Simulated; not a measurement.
Input and command of a calculation (plane waves; scalar-relativistic PAW potentials unless the input names others):

```yaml
crystal:
  lattice:
    - [5.0523968, -0.0164131, -0.0546788]
    - [-2.5404125616, 4.2416508393, 0.078584115]
    - [-0.0887808, 0.0960768, 7.7785344]
  atoms:
    - { symbol: Ca, position: [-0.0047673869, 0.0012474672, -0.0016783854] }
    - { symbol: Mg, position: [0.3373101157, 0.6713855591, 0.6291682292] }
    - { symbol: Mg, position: [0.6666831048, 0.326114624, 0.3708265625] }
    - { symbol: Bi, position: [0.3283010561, 0.6675577147, 0.2451335938] }
    - { symbol: Bi, position: [0.6724731103, 0.333694635, 0.7565513021] }
basis:
  ecutwfc: 420
kpoints:
  mp_grid: { grid: [9, 9, 6] }
hamiltonian:
  xc: pbe
  pseudopotentials: { kind: nc }
scf:
  occupations: { method: gaussian, width: 0.05 }
  max_iter: 80
output:
  forces: true
  eigenvalues: true
  stress: true
magnetization:
  spin_polarized: true
  spin_orbit: true
```

```bash
dft run input.yaml --threads 1 --pin off --max-ram 2560MiB --backend cpu --events-out ev --progress --plain --runs-dir out
```

What will the program do with this input?

The program refuses it, because of spin-orbit coupling on scalar files and without noncollinear: true (magnetization: not typed → {"spin_polarized": true, "spin_orbit": true}; hamiltonian.pseudopotentials: not typed → {"kind": "nc"}). Without those keys it is accepted.

Abridged log:
```
Error: 2 input errors — fix all and re-run
  1. inconsistent input (magnetization.spin_orbit, magnetization.noncollinear): true requires noncollinear: true — spin–orbit coupling acts on 2-spinor wavefunctions; set both flags
  2. inconsistent input (magnetization.spin_orbit, hamiltonian.pseudopotentials.kind): true requires a fully-relativistic hamiltonian.pseudopotentials.kind (nc_fr or paw_fr), or kind: all_electron without datasets and paw, which then solves Dirac's equation on LAPW. paw_fr resolves this project's PAW files (source: dft) by j as it reads them
```